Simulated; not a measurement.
## HgTe: predicting SCF behaviour

The cell (2 atoms) is HgTe as an experimental structure (space group F-43m). Source: COD entry 9008850, which need not be the ambient phase.

```xyz
2
Lattice="0.0000 3.2145 3.2145 3.2145 0.0000 3.2145 3.2145 3.2145 0.0000" Properties=species:S:1:pos:R:3 pbc="T T T"
Hg    0.0000    0.0000    0.0000
Te    4.8217    4.8217    4.8217
```

Atoms are numbered from 1 in the order listed.

The calculation used DFT, PBE, PAW, plane waves, scalar-relativistic (development build ahead of 0.2.0).

```json
{
 "Plane-wave cutoff": "420 eV",
 "k-point mesh": "6×6×6 (Γ-centred)",
 "Occupations": "Fermi–Dirac smearing, 0.03 eV",
 "Spin": "off"
}
```

The starting density is a sum of atomic densities corrected by a trained network, so it is already close to self-consistency.

Default run: converged in 6 iterations, with no gap on the k-mesh. The search for lower states is off, and runs that name a mixer don't switch to direct minimisation.

Q: Outcome with Methfessel–Paxton smearing, width 0.05 eV (limit 80 iterations)?

A: Converged in 6 iterations: free energy shifted by +0.2 meV/atom, zero-width estimate shifted by +0.1 meV/atom.

Q: Outcome with cold smearing, width 1.2 eV (limit 80 iterations)?

A: Converged in 6 iterations: free energy shifted by +86.9 meV/atom, zero-width estimate shifted by +18.5 meV/atom, so these numbers say nothing of the material, pressure 3.6 GPa against 4.6.

Q: Change to linear mixing, β 0.4, Kerker (limit 80 iterations). Does it converge, and to what?

A: Converged in 27 iterations: the same free energy.

Q: Rank these settings by the iterations they needed, fewest first.
A. default SCF settings
B. linear mixing, β 0.4, Kerker
C. linear mixing, β 1.0, Kerker

A: A (6), C (11), B (27).

Run times: 5 timed runs behind this (inputs of 2 atoms) took 0.4 to 0.77 s of wall time each (median 0.5 s), on 2 threads of AMD EPYC 9R45 (Zen 5). Launch command: `dft run input.yaml --threads 2 --pin off --max-ram 5120MiB --backend cpu --events-out ev --progress --plain --runs-dir out`. The hosts were shared with other jobs, which can slow a run.
